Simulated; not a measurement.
MgS3:

```
CELL_PARAMETERS angstrom
4.23063 0.00000 0.00000
0.00000 4.83045 0.00000
0.00000 0.00000 3.66443
ATOMIC_POSITIONS crystal
S 0.50000 0.50000 0.65472
S 0.00000 0.00000 0.34525
S 0.50000 0.00000 0.55686
Mg 0.00000 0.50000 0.10984
```

The cell comes from a database or a generator and needn't be the stable form of this composition.

Base run:

```yaml
Program: an electronic-structure code
Functional: HSE06
Potentials_or_basis: built-in PAW
Cutoff: 420 eV
Density_cutoff: 1680 eV
k_mesh: 4 × 4 × 6
Occupations: fermi-dirac, width 0.05 eV
Spin: no spin polarisation
```

Its results: band gap on the k mesh 2.11 eV; largest force 0.587 eV/Å.

Problem. The run is repeated on the same cell with these changes: functional from HSE06 to PBE0. What comes out?

Solution. Band gap on the k mesh 2.74 eV; largest force 0.586 eV/Å.

Caveats: the PAW data sets come from PBE, with cores solved anew for the run's functional, which leaves a small shift of forces and pressure.

A k mesh can miss the band edges.

Not every run made on this cell is shown here.

Wall-clock times with 4 atoms in the input: PBE0 single point, 20 s; HSE06 band structure, 66 s. They ran on one NVIDIA H100 GPU, with 2 threads of AMD EPYC 7R13 (Zen 3). The times give a sense of scale, and aren't a controlled comparison. The hosts were shared, and the program was a development build.
